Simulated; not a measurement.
# PdSb (SbPd-type): zero-pressure volume and bulk modulus with PBE + D3(BJ)-ATM

One table from this session's results is given with a row withheld; the runs are named, their logs left out.

The COD entry's cell or inner coordinates are ideal or old and differ from later refinements, so a difference from it is no clean test against experiment.

Computed with an electronic-structure code (DFT PBE + D3(BJ)-ATM, scalar-relativistic, plane waves, PAW, unless a step's input says otherwise).

1 further run of the same task is left out (it didn't finish). Runs told in other sessions of the task aren't counted.

## The structure to begin with

The structure is hexagonal, space group P6_3/mmc (No. 194). The conventional cell has a = 4.060 Å, b = 4.060 Å, c = 5.611 Å, α = 90.00°, β = 90.00°, γ = 120.00°. Around Sb (site symmetry -6m2) lie 6 Pd at 2.73 Å. Pd (site symmetry -3m) has 6 Sb at 2.73 Å and 2 Pd at 2.81 Å in its first shell of neighbours.

Coordinates:

```
CELL_PARAMETERS angstrom
4.05952 0.00000 0.00000
-2.02976 3.51565 0.00000
0.00000 0.00000 5.61085
ATOMIC_POSITIONS crystal
Sb 0.33333 0.66667 0.25000
Sb 0.66667 0.33333 0.75000
Pd 0.00000 0.00000 0.00000
Pd 0.00000 0.00000 0.50000
```

An earlier run on this cell at PBE gave 6.37 GPa at 20.019 Å³/atom (6×6×4 mesh), metallic. The cell is compressed at this level.

Set-up of the first run:

Contents of input.yaml:

```yaml
crystal:
  lattice:
    - [4.0595217575, 0.0, 0.0]
    - [-2.0297608787, 3.5156489692, 0.0]
    - [0.0, 0.0, 5.6108479602]
  atoms:
    - { symbol: Sb, position: [0.3333333333, 0.6666666667, 0.25] }
    - { symbol: Sb, position: [0.6666666667, 0.3333333333, 0.75] }
    - { symbol: Pd, position: [0.0, 0.0, 0.0] }
    - { symbol: Pd, position: [0.0, 0.0, 0.5] }
basis:
  ecutwfc: 420
  ecutrho_ratio: 4
kpoints:
  mp_grid: { grid: [6, 6, 4] }
hamiltonian:
  xc: pbe
  dispersion: d3bjatm
scf:
  occupations: { method: gaussian, width: 0.05 }
output:
  forces: true
  stress: true
  eigenvalues: true
relax:
  f_tol: 0.02
  max_steps: 40
  cell: { stress_tol: 0.2, fix: [volume] }
```

Started as:

```sh
> dft run input.yaml --threads 4 --pin off --max-ram 8192MiB --backend cpu --events-out ev --progress --plain --runs-dir out
```

Steps of the session up to this table: At the given cell; Stepping to 20.307 Å³/atom; Stepping to 20.378 Å³/atom; Volume × 0.98 of the new zero; Volume × 1.02 of the new zero; Volume × 0.96 of the new zero; Volume × 1.04 of the new zero.

One table of the session follows, with a row left open; its other results are not shown here.

It belongs to the step «Energy and pressure against volume». 

| volume (Å³/atom) | energy (meV/atom) | pressure (GPa) |
| --- | --- | --- |
| 19.563 | 12.79 | 5.34 |
| 19.970 | ? | ? |
| 20.378 | 0.00 | 0.01 |
| 20.786 | 2.56 | -2.11 |
| 21.193 | 10.30 | -4.07 |

**Question.** Estimate the row for volume (Å³/atom) = 19.970.

Worked estimate for «energy (meV/atom)». A straight line through the neighbours (19.563, 12.79) and (20.378, 0.00) gives 12.79 + (0.00 − 12.79) × (19.970 − 19.563) / (20.378 − 19.563) = 6.40; a parabola fitted to 3 rows on both sides gives 3.42.

**Answer.** energy (meV/atom): 3.00; pressure (GPa): 2.47. In «energy (meV/atom)» the line misses by +3.40 and the parabola by +0.42.

Timing: 8 of the runs behind this (inputs of 4 atoms) took 2.7 to 3.9 s of wall time each (median 3.3 s), on 4 threads of Arm Neoverse V1. For example: PBE fixed-volume relaxation, 3.9 s. The hosts were shared, and the program was a development build.
